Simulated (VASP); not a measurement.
A run of VASP 6.6.1 is set up as follows.

INCAR

```
  ALGO = Fast
  EDIFF = 1E-6
  EDIFFG = -0.005
  ENCUT = 600
  GGA = BF
  IBRION = 2
  ISIF = 3
  ISMEAR = -1
  LASPH = True
  LCHARG = False
  LREAL = False
  LUSE_VDW = True
  LWAVE = False
  NELM = 80
  NSW = 40
  PREC = Accurate
  SIGMA = 0.05
  ZAB_VDW = -1.8867
```

Contents of KPOINTS:

```
k-points
0
Gamma
  8 8 4
```

POSCAR

```
GaP
1.0
    3.8417188846      0.0000000000      0.0000000000
   -1.9208594423      3.3270261483      0.0000000000
    0.0000000000      0.0000000000      6.3329327300
Ga P
2 2
Direct
    0.3333333333      0.6666666667      0.0000544900
    0.6666666667      0.3333333333      0.5000544900
    0.3333333333      0.6666666667      0.3739455100
    0.6666666667      0.3333333333      0.8739455100
```

Potentials or basis: VASP PAW PBE potentials, release 64 (Ga_d, P).

Launch:

```console
$ cat potpaw_PBE.64/Ga_d/POTCAR potpaw_PBE.64/P/POTCAR > POTCAR
$ mpirun -np 1 vasp_std > vasp.out
```

**Question.** Predict the band gap on the k mesh.

**Answer.** 1.40 eV, direct.

**Question.** What does it give for the relaxed cell?

**Answer.** a = 3.890 Å, b = 3.890 Å, c = 6.417 Å, α = 90.00°, β = 90.00°, γ = 120.00°.

**Question.** Estimate the space group after relaxing (to 0.05 Å).

**Answer.** P6_3mc (No. 186).

**Question.** What does it give for the relaxed volume?

**Answer.** 21.03 Å³/atom.

Step by step:
| step | energy change (eV) | largest force (eV/Å) | pressure (GPa) | volume (Å³) |
| --- | --- | --- | --- | --- |
| 1 | 0.0000 | 0.0131 | 3.18 | 80.94 |
| 2 | -0.0228 | 0.0108 | -1.29 | 85.75 |
| 3 | -0.0300 | 0.0016 | 0.01 | 84.09 |
| 4 | -0.0300 | 0.0025 | -0.04 | 84.16 |
| 5 | -0.0300 | 0.0035 | 0.12 | 84.09 |
| 6 | -0.0300 | 0.0027 | -0.08 | 84.14 |
| 7 | -0.0300 | 0.0010 | 0.01 | 84.12 |

Caveat: the PAW data sets were made with another functional, which shifts forces and pressure a little. A k mesh can miss the band edges.

The BEEF-vdW cell relaxation behind this (4 atoms in its input) took 6.5 min (wall time) on one MPI rank of AMD EPYC 9R45 (Zen 5). The host was shared with other jobs.
